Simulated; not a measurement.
Crystal: CrBr2.

```
CELL_PARAMETERS angstrom
3.74467 -1.83106 0.00000
3.74467 1.83106 0.00000
-0.72685 0.00000 6.46595
ATOMIC_POSITIONS crystal
Br 0.35423 0.35423 0.76677
Br 0.64577 0.64577 0.23323
Cr 0.00000 0.00000 0.00000
```

The cell is a database's computed one.

Base run:

* Program: an electronic-structure code
* Functional: HSE06
* Potentials or basis: built-in PAW
* Cutoff: 420 eV (not typed: the program's choice for these potentials)
* k mesh: 6 × 6 × 4
* Occupations: fermi-dirac, width 0.05 eV
* Spin: collinear spin, ferromagnetic start
* Starting moments: [0.0, 0.0, 3.0] μB

Its results: band gap on the k mesh 3.07 eV, indirect (least direct gap 3.29 eV); pressure -0.2 GPa; net moment 4.00 μB per cell; site moments Br -0.02; Cr +3.58 μB; largest force 0.118 eV/Å.

The run is repeated on the same cell with these changes: functional from HSE06 to PBE0. What comes out?

Band gap on the k mesh 3.84 eV, indirect (least direct gap 4.06 eV); pressure -0.2 GPa; net moment 4.00 μB per cell; site moments Br -0.02; Cr +3.58 μB; largest force 0.118 eV/Å.

Caveats: the magnetic or orbital state may not be the lowest; the k mesh misses the band edges, so the gap on the mesh is wider than the one along the path; this functional lacks dispersion, which binds the layers, so the pressure and a relaxed spacing across them are unreliable; the PAW data sets come from PBE, with cores solved anew for the run's functional, which leaves a small shift of forces and pressure; the thresholds are loose for stress.

Wall times with 3 atoms in the input: HSE06 band structure, 2.4 min; PBE0 band structure, 2.7 min. They ran on one NVIDIA H100 GPU, with 2 threads of AMD EPYC 7R13 (Zen 3). This isn't a like-for-like benchmark. The hosts were shared, so the times are rough. The program was a development build.
